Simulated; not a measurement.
SrAl4 (Strontium Aluminide):

```
Sr Al
1.0
    -2.26562    2.22120    5.54180
     2.26562   -2.22120    5.54180
     2.26562    2.22120   -5.54180
Sr Al
1 4
Direct
  0.00000 0.00000 0.00000
  0.60428 0.60428 0.00000
  0.39572 0.39572 0.00000
  0.25000 0.75000 0.50000
  0.75000 0.25000 0.50000
```

The cell isn't the ideal one: strained by +2 %.

* Program: an electronic-structure code
* Task: relaxation of the atoms
* Functional: PBE
* Potentials or basis: built-in PAW
* Cutoff: 420 eV (not typed: the program's choice for these potentials)
* k mesh: 7 × 7 × 7
* Occupations: fermi-dirac, width 0.05 eV
* Spin: no spin polarisation

At the start: volume 22.31 Å³/atom.

Q: Where does the relaxation end?

A: Over 5 steps the energy falls by 68.2 meV/atom; space group Immm (No. 71, to 0.05 Å).

The path:
```tsv
step	energy change (eV)	largest force (eV/Å)
1	0.0000	2.6736
2	-0.3062	0.7340
3	-0.3407	0.0311
4	-0.3407	0.0314
5	-0.3408	0.0016
```

Final structure:
```cif
data_structure
_symmetry_space_group_name_H-M 'P 1'
_symmetry_Int_Tables_number 1
_cell_length_a 6.3858
_cell_length_b 6.3858
_cell_length_c 6.3858
_cell_angle_alpha 138.439
_cell_angle_beta 139.290
_cell_angle_gamma 59.584
_cell_volume 111.55
loop_
_atom_site_label
_atom_site_type_symbol
_atom_site_fract_x
_atom_site_fract_y
_atom_site_fract_z
_atom_site_occupancy
Sr1 Sr 0.00000 0.00000 0.00000 1
Al1 Al 0.61708 0.61708 0.00000 1
Al2 Al 0.38292 0.38292 0.00000 1
Al3 Al 0.25135 0.75135 0.50000 1
Al4 Al 0.74865 0.24865 0.50000 1
```

Caveat: the thresholds are loose for stress.

Timing: the PBE relaxation behind this (5 atoms in its input) needed 11 s of wall time on 2 threads of Arm Neoverse V2, with a peak memory of 0.41 GiB. Launch command: `dft run input.yaml --threads 2 --pin off --max-ram 5632MiB --backend cpu --events-out ev --progress --plain --runs-dir out`. The host was shared with other jobs. The program was a development build.
